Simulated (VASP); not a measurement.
AlAs:

```
CELL_PARAMETERS angstrom
0.00000 2.64846 2.64846
2.64846 0.00000 2.64846
2.64846 2.64846 0.00000
ATOMIC_POSITIONS crystal
As 0.00000 0.00000 0.00000
Al 0.50000 0.50000 0.50000
```

Measurements of this composition are mostly on another form, of space group No. 216.

Base run:

- Program: VASP 6.6.1
- Functional: PBE
- Potentials or basis: VASP PAW PBE potentials, release 64 (As_GW, Al_GW)
- Cutoff: 450 eV
- k mesh: 6 × 6 × 6
- Occupations: gaussian, width 0.02 eV
- Spin: no spin polarisation

Its results: band gap on the k mesh none (metal or under the smearing width); pressure 0.9 GPa.

**Question.** The run is repeated on the same cell with these changes: cutoff from 450 eV to 500 eV; k mesh from 6 × 6 × 6 to 4 × 4 × 4. What comes out?

**Answer.** Band gap on the k mesh none (metal or under the smearing width); pressure 0.3 GPa.

Caveats: some runs use coarse meshes.

Time and hardware: of two timed runs behind this (PBE single point; inputs of 2 atoms), the shorter took 5.4 s of wall time and the longer 8.5 s, on one MPI rank of AMD EPYC 7R13 (Zen 3) or Intel Xeon Platinum 8488C (Sapphire Rapids). The hosts were shared with other jobs, which can slow a run.
